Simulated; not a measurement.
EuS:

```
Eu S
1.0
     0.00000    2.97850    2.97850
     2.97850    0.00000    2.97850
     2.97850    2.97850    0.00000
Eu S
1 1
Direct
  0.00000 0.00000 0.00000
  0.50000 0.50000 0.50000
```

Program: an electronic-structure code. Alike in all runs: potentials or basis built-in PAW; cell as given; cutoff (eV) 420; smearing fermi-dirac 0.05 eV.

Q: Order these runs on this cell by their band gap on the k mesh, lowest first.
A. level LDA; spin collinear, ferromagnetic start; k mesh 8 × 8 × 8; points for each segment of the path 14; mesh quality not flagged
B. level HSEsol; spin collinear, ferromagnetic start; k mesh 4 × 4 × 4; points for each segment of the path 4; mesh quality coarse
C. level PBE0; spin collinear, ferromagnetic start; k mesh 4 × 4 × 4; points for each segment of the path 4; mesh quality coarse
D. level PBE0; spin non-collinear, ferromagnetic start, SOC; k mesh 4 × 4 × 4; mesh quality coarse

A: A (metal), B (0.60 eV), D (1.15 eV), C (1.40 eV).

Caveats: some runs use coarse meshes; the magnetic or orbital state may not be the lowest (some runs); spin-orbit coupling is left out, which moves the levels of the heavy elements (some runs); a cell with one magnetic atom can't hold antiferromagnetic order, which such compounds often take (some runs); without U or exact exchange the f levels are misplaced, which can close gaps and shift moments and volumes (some runs); moments are unreliable in this version under spin-orbit coupling with a hybrid or U, so they aren't listed (some runs).

A k mesh can miss the band edges.

Wall time of the runs with 2 atoms in the input: LDA band structure, 4.8 s; HSEsol band structure, 2.6 min; PBE0 single point with spin-orbit coupling, 2.9 min; PBE0 band structure, 3.6 min. They ran on 2 threads of various Arm Neoverse and Intel Xeon processors. The times give a sense of scale, and aren't a controlled comparison. The hosts were shared, so the times are rough. The program was a development build.
